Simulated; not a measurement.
Crystal: Ni3Pt.

```
CELL_PARAMETERS angstrom
3.62457 0.00000 0.00000
0.00000 3.62457 0.00000
0.00000 0.00000 3.62457
ATOMIC_POSITIONS crystal
Pt 0.00000 0.00000 0.00000
Ni 0.50000 0.50000 0.00000
Ni 0.00000 0.50000 0.50000
Ni 0.50000 0.00000 0.50000
```

The cell comes from a database or a generator and needn't be the stable form of this composition.

Alike in all runs: program unnamed; functional PBEsol; potentials or basis all-electron LAPW, scalar-relativistic; cutoff 285 eV (chosen from the basis error); basis error allowed 0.002 eV/atom; k mesh 7 × 7 × 7; occupations fermi-dirac, width 0.05 eV.

Starts and where they ended:

| start | free energy over the lowest (meV/atom) | net moment (μB) | site or absolute moments (μB) | gap |
| --- | --- | --- | --- | --- |
| collinear spin, ferrimagnetic start of up to 1 μB | 0.0 | 2.08 | Pt +0.29; Ni +0.62 | none (metal or under the smearing width) |
| collinear spin, ferromagnetic start of up to 1 μB | 0.0 | 2.08 | Pt +0.29; Ni +0.62 | none (metal or under the smearing width) |
| no spin polarisation | 21.4 | - | - | none (metal or under the smearing width) |
| collinear spin, antiferromagnetic start of up to 1 μB | 0.0 | 2.08 | Pt +0.29; Ni +0.62 | none (metal or under the smearing width) |

Allowing spin polarisation gains 21 meV/atom. A still lower state may exist.

Caveats: the starting moments weren't kept (some runs).

Cost: 4 timed runs behind this (PBEsol single point; inputs of 4 atoms) took 7.5 to 37 s of wall time each, on 4 threads of Arm Neoverse V1. Launch command: `dft run input.yaml --threads 4 --pin off --max-ram 12288MiB --backend cpu --events-out ev --progress --plain --runs-dir out`. The hosts were shared, so the times are rough. The program was a development build.
